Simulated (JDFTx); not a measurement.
**SiF4 in JDFTx: the effect of functional**

The system is SiF4.

```xyz
5
Lattice="-2.6753 2.6704 2.7188 2.7024 -2.6554 2.7310 2.6780 2.6582 -2.7039" Properties=species:S:1:pos:R:3 pbc="T T T"
Si    2.5893    2.6375   -2.5794
F     0.9250    0.8395    0.9362
F     3.6254    1.7299    1.7841
F     1.5824    1.8204    3.5850
F     2.0685   -1.6784    1.7929
```

Alike in all runs:

* Program: JDFTx 1.7.0 (patched build)
* Task: single point
* Potentials or basis: SG15-PBE-1.2 with smoothed tails
* Cutoff: 1361 eV
* Density cutoff: 10885 eV
* k mesh: 3 × 3 × 3
* Occupations: fermi-dirac, width 0.05 eV
* Spin: no spin polarisation

```csv
functional,gap on the mesh (eV),pressure (GPa),largest force (eV/Å)
LDA,6.49,0.9,5.80
PBE,?,?,?
PBEsol,6.76,2.2,5.79
RPBE,7.03,3.9,5.73
BLYP,6.94,3.0,5.71
AM05,6.86,3.1,5.81
```

Question: What does the run with functional PBE give?

Answer: gap on the mesh 6.85 eV; pressure 2.7 GPa; largest force 5.73 eV/Å.

Caveats: all runs use coarse meshes; the cores of the potentials overlap; an odd mesh through Γ misses points on the zone boundary, where band edges often lie; the potentials were made for another functional, which shifts forces and pressure (some runs); forces of over 1 eV/Å show positions far from the minimum, so gaps and moduli don't describe the material at rest (some runs); forces may be off by hundredths of an eV/Å (some runs).

Wall-clock times with 5 atoms in the input: RPBE single point, 4.6 min; AM05 single point, 4.7 min; BLYP single point, 4.9 min; PBE single point, 5.2 min; PBEsol single point, 5.3 min; LDA single point, 5.6 min. They ran on one thread of Intel Xeon Platinum 8259CL (Skylake/Cascade Lake). Launch command: `jdftx -c 1 -i SiF4.in -o SiF4.out`. The times give a sense of scale, and aren't a controlled comparison. The hosts were shared, so the times are rough.
